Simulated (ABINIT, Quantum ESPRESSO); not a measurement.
This is a calculation of Al3Au for ABINIT 10.8.3 (patched build). Atoms were shifted at random by some hundredths of an Å from the given cell, which wasn't relaxed again for these runs. The cell comes from a database or a generator and needn't be the stable form of this composition.

Contents of run.abi:

```
# Pseudopotentials
pp_dirpath "./"
pseudos "Au.upf, Al.upf"

# Structure
acell 3*1.0
rprim
    -3.8273246812     3.8273246812     7.6658629972
     3.8273246812    -3.8273246812     7.6658629972
     3.8273246812     3.8273246812    -7.6658629972
ntypat 2
znucl 79 13
natom 4
typat 1 2 2 2
xred
     0.0070780000    -0.0048260000     0.0021410000
     0.5089980000     0.5075990000    -0.0002510000
     0.2526120000     0.7598880000     0.4943870000
     0.7382920000     0.2419320000     0.4866300000
chkprim 0
chksymtnons 0
tolsym 1.0e-6

# Plane-wave basis
ecut 38.0

# k points
kptopt 1
ngkpt 9 9 9
nshiftk 1
shiftk 0.0 0.0 0.0

# Exchange and correlation
ixc -116133

# Bands and occupations
nband 18
occopt 3
tsmear 0.05 eV

# SCF cycle
nstep 100
tolvrs 1.0e-10

# Output
iomode 3
prtwf 0
prtden 0
prteig 0
prtebands 0
```

Potentials or basis: PseudoDojo NC SR PBEsol v0.4.1 standard.

Command:

```bash
$ abinit run.abi > log 2>&1
```

Question: Translate it to Quantum ESPRESSO 7.5. Potentials or basis there: GBRV 1.5 PBEsol, cutoff 612 eV.

Answer: As run (cutoffs and basis follow the program's own potentials, and thresholds, step limits or extra output files can differ):

pw.in

```
&CONTROL
  calculation = 'scf'
  prefix = 'pwscf'
  outdir = './tmp'
  pseudo_dir = './pseudo'
  tprnfor = .true.
  tstress = .true.
  disk_io = 'nowf'
/
&SYSTEM
  ibrav = 0
  nat = 4
  ntyp = 2
  ecutwfc = 45
  ecutrho = 360
  nbnd = 16
  occupations = 'smearing'
  smearing = 'fd'
  degauss = 0.00367493
/
&ELECTRONS
  conv_thr = 8d-10
  electron_maxstep = 120
  mixing_beta = 0.5
/
ATOMIC_SPECIES
Au   196.9666 au_pbesol_v1.uspp.F.UPF
Al    26.9815 al_pbesol_v1.uspp.F.UPF
CELL_PARAMETERS angstrom
  -2.0253330000    2.0253330000    4.0566000000
   2.0253330000   -2.0253330000    4.0566000000
   2.0253330000    2.0253330000   -4.0566000000
ATOMIC_POSITIONS crystal
Au     0.0070780000   -0.0048260000    0.0021410000
Al     0.5089980000    0.5075990000   -0.0002510000
Al     0.2526120000    0.7598880000    0.4943870000
Al     0.7382920000    0.2419320000    0.4866300000
K_POINTS automatic
9 9 9 0 0 0
```

Potentials or basis: GBRV 1.5 PBEsol.

The run is started by

```bash
$ OMP_NUM_THREADS=1 mpirun -n 2 pw.x -nk 2 -in pw.in > pw.out
```

Both were run:

|  | ABINIT | Quantum ESPRESSO |
| --- | --- | --- |
| Pressure | -2.6 GPa | -2.6 GPa |
| Largest force | 0.280 eV/Å | 0.275 eV/Å |

The potentials hold 28 and 20 valence electrons a cell.

Pressure is positive in compression.

Wall-clock, with 4 atoms in the input: PBEsol single point in Quantum ESPRESSO, 4.2 min on 2 MPI ranks, on Arm Neoverse V1. The hosts were shared with other jobs, which can slow a run.
